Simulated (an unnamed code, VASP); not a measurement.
## KBr: VASP beside the unnamed code

Wanted: the spread between two codes on one cell, functional and k mesh. The cell is taken from a series of runs on this material, whose earlier steps may have relaxed, scaled, displaced or heated it; both programs get it as it stands.

Calculated with the unnamed code; plane waves, with VASP 6.6.1 beside it; PBEsol.

## (1) The starting structure

The structure is cubic, space group Fm-3m (No. 225). The conventional cell has a = 6.600 Å, b = 6.600 Å, c = 6.600 Å, α = 90.00°, β = 90.00°, γ = 90.00°. K has 6 Br at 3.30 Å nearest. Br has 6 K at 3.30 Å nearest. Farther neighbours and most contacts between anions are not listed.

Structure file:

```xyz
2
Lattice="0.0000 3.3000 3.3000 3.3000 0.0000 3.3000 3.3000 3.3000 0.0000" Properties=species:S:1:pos:R:3 pbc="T T T"
K     0.0000    0.0000    0.0000
Br    3.3000    3.3000    3.3000
```

## (2) VASP: single point, PBEsol

A single point takes one fixed geometry, so differences don't come from the geometry; what else differs is listed under the comparison.

Lines of VASP's logs that name or quote its potential files are left out.

INCAR

```
PREC = Accurate ; ENCUT = 520
EDIFF = 1E-6 ; ISMEAR = 0
SIGMA = 0.01 ; LREAL = False
LASPH = True ; NELM = 80
ALGO = Normal ; ISIF = 2
LWAVE = False ; LCHARG = False
GGA = PS ; NBANDS = 15
```

POSCAR

```
KBr
1.0
    0.0000000000      3.3000000000      3.3000000000
    3.3000000000      0.0000000000      3.3000000000
    3.3000000000      3.3000000000      0.0000000000
K Br
1 1
Direct
    0.0000000000      0.0000000000      0.0000000000
    0.5000000000      0.5000000000      0.5000000000
```

KPOINTS

```
Automatic mesh
0
Gamma
  6 6 6
```

The projector-augmented-wave data sets are K_sv and Br (PBE family, release 64).

Started as:

```sh
> mpirun -np 1 vasp_std > vasp.out
```

Numbers of over 12 decimals in the logs are rounded to 6 here.

Log:

```text
[banner, memory and clock lines left out]
POSCAR found type information on POSCAR K Br
 POSCAR found :  2 types and       2 ions
|                                                                             |
|                                                                             |
|     You enforced a specific xc type in the INCAR file but a different       |
|     [... a line on the potential file left out ...]
|     I HOPE YOU KNOW WHAT YOU ARE DOING!                                     |
|                                                                             |

 LDA part: xc-table for (Slater+PW92), standard interpolation
 POSCAR, INCAR and KPOINTS ok, starting setup
 FFT: planning ... GRIDC
 FFT: planning ... GRID_SOFT
 FFT: planning ... GRID
 WAVECAR not read
 entering main loop
N       E                     dE             d eps       ncg     rms          rms(c)
DAV:   1     0.100204168016E+03    0.10020E+03   -0.68060E+03   480   0.929E+02
DAV:   2    -0.458842802321E+00   -0.10066E+03   -0.92203E+02   641   0.224E+02
DAV:   3    -0.639062679413E+01   -0.59318E+01   -0.58981E+01   634   0.500E+01
DAV:   4    -0.662287465915E+01   -0.23225E+00   -0.23215E+00   744   0.836E+00
DAV:   5    -0.662451907997E+01   -0.16444E-02   -0.16444E-02   648   0.792E-01    0.304E+00
DAV:   6    -0.646351003015E+01    0.16101E+00   -0.19902E-01   585   0.225E+00    0.226E+00
DAV:   7    -0.645073020705E+01    0.12780E-01   -0.91293E-02   641   0.165E+00    0.108E+00
DAV:   8    -0.645802594924E+01   -0.72957E-02   -0.11019E-02   597   0.759E-01    0.137E-01
DAV:   9    -0.645845016228E+01   -0.42421E-03   -0.45388E-04   627   0.127E-01    0.749E-02
DAV:  10    -0.645879707699E+01   -0.34691E-03   -0.38429E-04   515   0.109E-01    0.207E-02
DAV:  11    -0.645880098305E+01   -0.39061E-05   -0.15598E-05   690   0.199E-02    0.555E-03
DAV:  12    -0.645880356783E+01   -0.25848E-05   -0.29876E-06   514   0.114E-02    0.663E-03
DAV:  13    -0.645880364573E+01   -0.77906E-07   -0.51098E-07   478   0.370E-03
   1 F= -.64588036E+01 E0= -.64588036E+01  d E =-.751373E-17
```

Parts of OUTCAR (step 2):

```text
 ion  position               nearest neighbor table
   1  0.000  0.000  0.000-   2 3.30   2 3.30   2 3.30   2 3.30   2 3.30   2 3.30
   2  0.500  0.500  0.500-   1 3.30   1 3.30   1 3.30   1 3.30   1 3.30   1 3.30

----------------------------------------------------------------------------------------

  volume of cell :      71.8740

  direct lattice vectors                    reciprocal lattice vectors
     0.000000000  3.300000000  3.300000000    -0.151515152  0.151515152  0.151515152
     3.300000000  0.000000000  3.300000000     0.151515152 -0.151515152  0.151515152
     3.300000000  3.300000000  0.000000000     0.151515152  0.151515152 -0.151515152

 Following reciprocal coordinates:
            Coordinates               Weight
  0.000000  0.000000  0.000000      1.000000
  0.166667  0.000000  0.000000      8.000000
  0.333333  0.000000  0.000000      8.000000
  0.500000  0.000000  0.000000      4.000000
  0.166667  0.166667  0.000000      6.000000
  0.333333  0.166667  0.000000     24.000000
  0.500000  0.166667  0.000000     24.000000
 -0.333333  0.166667  0.000000     24.000000
 -0.166667  0.166667  0.000000     12.000000
  0.333333  0.333333  0.000000      6.000000
  0.500000  0.333333  0.000000     24.000000
 -0.333333  0.333333  0.000000     12.000000
  0.500000  0.500000  0.000000      3.000000
  0.500000  0.333333  0.166667     24.000000
 -0.333333  0.333333  0.166667     24.000000
 -0.333333  0.500000  0.166667     12.000000
   k-points           NKPTS =     16   k-points in BZ     NKDIM =     16   number of bands    NBANDS=     15
   number of dos      NEDOS =    301   number of ions     NIONS =      2
   total plane-waves  NPLWV =  46656
   dimension x,y,z NGX =    36 NGY =   36 NGZ =   36
   dimension x,y,z NGXF=    72 NGYF=   72 NGZF=   72
   ions per type =               1   1
   NGX,Y,Z   is equivalent  to a cutoff of  12.82, 12.82, 12.82 a.u.
   NGXF,Y,Z  is equivalent  to a cutoff of  25.65, 25.65, 25.65 a.u.
 SYSTEM =  unknown system
   PREC   = accura    normal or accurate (medium, high low for compatibility)
[...]
12       6.9042      0.00000
     13       7.8042      0.00000
     14       7.8042      0.00000
     15       9.6223      0.00000

 k-point     4 :       0.5000    0.0000    0.0000
  band No.  band energies     occupation
      1     -29.4329      2.00000
      2     -14.2938      2.00000
      3     -12.9871      2.00000
      4     -12.9871      2.00000
      5     -12.7490      2.00000
      6      -3.0347      2.00000
      7      -2.1669      2.00000
      8      -2.1669      2.00000
      9       4.6116      0.00000
     10       6.3015      0.00000
     11       7.8982      0.00000
     12       7.8982      0.00000
     13       8.1519      0.00000
     14       8.1519      0.00000
     15       9.0550      0.00000

 k-point     5 :       0.1667    0.1667    0.0000
  band No.  band energies     occupation
      1     -29.4369      2.00000
      2     -14.1730      2.00000
      3     -12.9906      2.00000
      4     -12.9906      2.00000
      5     -12.9123      2.00000
      6      -2.2944      2.00000
      7      -1.9151      2.00000
      8      -1.9151      2.00000
      9       3.2606      0.00000
     10       5.0545      0.00000
     11       6.3898      0.00000
     12       6.3898      0.00000
     13       6.7440      0.00000
     14       7.2203      0.00000
     15      10.7799      0.00000

 k-point     6 :       0.3333    0.1667    0.0000
  band No.  band energies     occupation
      1     -29.4345      2.00000
      2     -14.2048      2.00000
      3     -12.9968      2.00000
      4     -12.9951      2.00000
      5     -12.8638      2.00000
      6      -2.6444      2.00000
      7      -2.0877      2.00000
      8      -2.0370      2.00000
      9       4.2085      0.00000
     10       4.9511      0.00000
     11       7.0869      0.00000
     12       7.1309      0.00000
     13       7.3852      0.00000
     14       7.7632      0.00000
     15       9.6036      0.00000

------------------------ aborting loop because EDIFF is reached ----------------------------------------

  FORCE on cell =-STRESS in cart. coord.  units (eV):
  Direction    XX          YY          ZZ          XY          YZ          ZX
  --------------------------------------------------------------------------------------
  augment     2.58589     2.58589     2.58589     0.00001     0.00001     0.00001
  -------------------------------------------------------------------------------------
  Total       -0.1262220     -0.1262220     -0.1262220      0.0000000      0.0000000     -0.0000000
  in kB       -2.8136753     -2.8136753     -2.8136753      0.0000000      0.0000000     -0.0000000
  external PRESSURE =      -2.8136753 kB  Pullay stress =       0.0000000 kB

 VOLUME and BASIS-vectors are now :
 -----------------------------------------------------------------------------
  energy-cutoff  :      520.00
  volume of cell :       71.87
      direct lattice vectors                 reciprocal lattice vectors
     0.000000000  3.300000000  3.300000000    -0.151515152  0.151515152  0.151515152
     3.300000000  0.000000000  3.300000000     0.151515152 -0.151515152  0.151515152
     3.300000000  3.300000000  0.000000000     0.151515152  0.151515152 -0.151515152

 POSITION                                       TOTAL-FORCE (eV/Angst)
 -----------------------------------------------------------------------------------
      0.00000      0.00000      0.00000         0.000000      0.000000      0.000000
      3.30000      3.30000      3.30000         0.000000     -0.000000      0.000000
 -----------------------------------------------------------------------------------
    total drift:                                0.000000      0.000000      0.000000

  FREE ENERGIE OF THE ION-ELECTRON SYSTEM (eV)
  ---------------------------------------------------
  free  energy   TOTEN  =        -6.4588036457 eV

  energy  without entropy=       -6.4588036457  energy(sigma->0) =       -6.45880365

[... 10 further parts left out ...]
```

The run ends at a pressure of -0.28 GPa.

## (3) the unnamed code: single point, PBEsol

Unnamed-code runs on norm-conserving files, of PseudoDojo where its log says so.

The same cell, functional and mesh now go to the unnamed code, which takes its cutoff from its data sets.

input.yaml

```yaml
crystal:
  lattice:
    - [0.0, 3.3, 3.3]
    - [3.3, 0.0, 3.3]
    - [3.3, 3.3, 0.0]
  atoms:
    - { symbol: K, position: [0.0, 0.0, 0.0] }
    - { symbol: Br, position: [0.5, 0.5, 0.5] }
kpoints:
  mp_grid: { grid: [6, 6, 6] }
  band_path:
    path:
      - [[0.0, 0.0, 0.0], [0.5, 0.0, 0.5], [0.5, 0.25, 0.75], [0.375, 0.375, 0.75], [0.0, 0.0, 0.0], [0.5, 0.5, 0.5], [0.625, 0.25, 0.625], [0.5, 0.25, 0.75], [0.5, 0.5, 0.5], [0.375, 0.375, 0.75]]
      - [[0.625, 0.25, 0.625], [0.5, 0.0, 0.5]]
    npoints: 6
scf:
  occupations: { method: fixed }
  n_extra_bands: 6
hamiltonian:
  xc: pbesol
  pseudopotentials: { kind: nc }
output:
  optics:
    e_range: [0, 14]
    de: 0.025
    sigma: 0.1
    nscf_kmesh: { grid: [10, 10, 10] }
    kdotp_interpolation: "on"
    bands: { spectra_wanted_up_to: 14 }
  write_bands: true
```

Started as:

```sh
> dft run input.yaml --threads 4 --pin off --max-ram 8192MiB --backend cpu --events-out ev --progress --plain --runs-dir out
```

Log:

```text
scf.n_extra_bands = 6 over 8 filled bands (N_el = 16.0): the run solves 14 bands
Engine: dft, x86_64-unknown-linux-gnu
Pseudopotentials: kind: nc
Pseudopotential: K, nc, valence charge 9, recommended cutoff 1006.821291 eV (normal), K.nc.paw (PseudoDojo's, or run here from an input of PseudoDojo's: the run reads no file of this project's for it)
Pseudopotential: Br, nc, valence charge 7, recommended cutoff 625.861884 eV (normal), Br.nc.paw (PseudoDojo's, or run here from an input of PseudoDojo's: the run reads no file of this project's for it)
Functional definition: PBEsol
  exchange = pbesol_x
  correlation = pbesol_c
Crystal: 2 atoms, lattice volume = 71.874 Å³
Basis set: ecut = 1006.821291 eV, 5161 PW (Γ)
Bands: 14, of which v1, the nominal top of the filled ones, is band 8 counted from 1 (7 counted from 0)
Symmetry: 48 space group operations
Space group: Fm-3m (ITA 225), of the structure as read, at distance tolerance 4.2e-5 Å
k-points: 16 of 216
Non-local potential: K, projectors of the file, l = 0: 2, l = 1: 2, l = 2: 2
Non-local potential: Br, projectors of the file, l = 0: 2, l = 1: 2, l = 2: 2
Initial density: superposition of atomic densities (chi_scale 0.1, normalization cell, long waves kept (reshape's long-wave potential 0.00 eV rms))
Initial wavefunctions: pseudopotential atomic-orbital guess
Functional: x = pbesol(κ = 0.804, μ = 0.123457), c = pbesol(β = 0.046)
SCF iter   1: F=—  HF=-1248.082705 eV  |F-HF|=—  |Δ(HF+E_count)|=         —  Δρ=3.64e-2  dr2=1.57e0  ethr=3.10e-3  ⟨swp⟩=6.6  Hψ=1379  notcnv=0  defer=61
preconditioner: auto → none  [insulator: Δε(μ)=3.219 eV  Ē_g=15.258 eV  n_scr=14 (ndim 8)  ℏωp=16.4 eV  f_vac=0.000  ε∞_Penn≈2.2]
SCF iter   2: F=—  HF=-1247.395116 eV  |F-HF|=—  |Δ(HF+E_count)|=   6.88e-1  Δρ=8.08e-3  dr2=7.55e-2  ethr=3.10e-3  ⟨swp⟩=4.0  Hψ=640  notcnv=0  defer=59
SCF iter   3: F=—  HF=-1247.384656 eV  |F-HF|=—  |Δ(HF+E_count)|=   1.05e-2  Δρ=3.72e-3  dr2=9.95e-3  ethr=4.72e-4  ⟨swp⟩=3.4  Hψ=354  notcnv=0  defer=62
SCF iter   4: F=—  HF=-1247.388107 eV  |F-HF|=—  |Δ(HF+E_count)|=   3.45e-3  Δρ=9.65e-4  dr2=1.09e-3  ethr=6.22e-5  ⟨swp⟩=3.6  Hψ=294  notcnv=0  defer=62
SCF iter   5: F=—  HF=-1247.388811 eV  |F-HF|=—  |Δ(HF+E_count)|=   7.04e-4  Δρ=1.39e-4  dr2=2.14e-5  ethr=6.80e-6  ⟨swp⟩=3.9  Hψ=386  notcnv=0  defer=62
SCF iter   6: F=—  HF=-1247.388798 eV  |F-HF|=—  |Δ(HF+E_count)|=   1.29e-5  Δρ=2.41e-5  dr2=4.91e-7  ethr=1.34e-7  ⟨swp⟩=2.1  Hψ=370  notcnv=0  defer=62
SCF iter   7: F=-1247.388798 eV  HF=-1247.388798 eV  |F-HF|=7.28e-9  |Δ(HF+E_count)|=   1.36e-7  Δρ=3.53e-6  dr2=1.02e-8  ethr=6.25e-10  ⟨swp⟩=12.3  Hψ=1748  notcnv=0
SCF 1 converged in 7 iterations: F = -1247.388798 eV  dr2 = 1.02e-8
NSCF: frozen V_eff on 62 k-points
NSCF: frozen V_eff on 47 k-points
[...]
output.optics: what the bands over the 28 summed would add to eps1, eps2 and the energy-loss function is held between a lower and an upper bound (11 Lanczos steps). eps1, eps2 and their loss function (loss_summed_bands) are given on every row as the summed bands alone make them. Along an axis, on a row where the two bounds hold the loss function to about 1 % of the greater of itself and 0.5 % of |1/eps|, its cell (loss_completed) is given, with the completed eps1 and eps2 that it is formed of (a cell that is left empty reads nan in the table and null in the record). The two bounds hold it so along every axis on all 561 rows up to 14.000 eV. [rest of the remark cut]
SCF converged after 7 iterations
Free energy (F): -1247.388798 eV
Harris-Foulkes:  -1247.388798 eV  (|F-HF|=7.28e-9)
Internal energy: -1247.388798 eV  (E = F + TS)
E sigma→0 (E₀):  -1247.388798 eV
Fermi energy:    1.027835 eV
--- Per-component energies (eV) ---
  E_band       = -133.368829
  E_kinetic    = 399.342239
  E_local      = -971.580517  (includes V_loc(G=0)·N_el)
  E_nonlocal   = 176.527761
  E_hartree    = 261.496748
  E_xc         = -313.189182
  E_vxc        = -260.650695  (∫ρ·V_xc dr)
  E_ewald      = -799.985846
  E_smearing   = -0.000000  (= −TS)
  E_closure    = -0.000000  (closes the sum)
  Σ components = -1247.388798   (vs F -1247.388798, Δ=0.00e0)
--- Band table (eV; the first three rows and the last of 16) ---
  k-point 0: bands = [... 4 lower, -10.1275, 1.0278, 1.0278, 1.0278, 5.3099, 8.5633, 8.5633, 8.5633, ... 2 higher]
  k-point 1: bands = [... 4 lower, -10.0649, 0.6508, 0.9373, 0.9373, 5.9743, 8.4041, 8.8889, 8.8889, ... 2 higher]
  k-point 2: bands = [... 4 lower, -9.9502, 0.0661, 0.7675, 0.7675, 7.0830, 8.6413, 9.7573, 9.7573, ... 2 higher]
  k-point 15: bands = [... 4 lower, -10.0698, 0.3050, 0.5417, 0.5700, 7.5149, 8.8574, 9.2060, 10.1904, ... 2 higher]
```

Elapsed: 5.3 s, on 4 threads of AMD EPYC 9R45 (Zen 5), shared host; peak memory 0.99 GiB.

The column dr2 measures how far the density is from self-consistency, as an energy; F and HF (Harris–Foulkes) agree once it is small.

## (4) Differences

Known differences besides the potentials themselves: fixed occupations in the unnamed code, narrow Gaussian smearing in VASP; the cutoff is 1006.82 eV in the unnamed code and 520 eV in VASP. Total energies have different zeros and are not compared.

Compared:

```
              quantity  unnamed  VASP  difference
gap on the k mesh (eV)   4.282  4.279      +0.003
```

A gap on the mesh is an upper bound, since the band edges may lie between its points.

## (5) Outcome

- difference in gap on the k mesh (single point, PBEsol): 0.0033 eV

In words: The difference in gap on the k mesh is 0.0033 eV (single point, PBEsol), within the 0.08 eV picked in this series as the mark of a large difference. How closely two codes agree says nothing of how well the functional describes the real material.

[Lines on the potential files, build, host, timing and source positions are cut from VASP's logs without a mark.]

[Logs are printed without paths, hosts, clocks, repeated set-up lines and the standing remarks that a program may print on its own settings, such as how far it seeks lower states.]

[Hosts, paths, dates, database ids (printed as entryN), source tags and the programs' standing remarks are cut or masked in the printed files.]

[VASP runs that did not converge can be left out without a line of their own.]
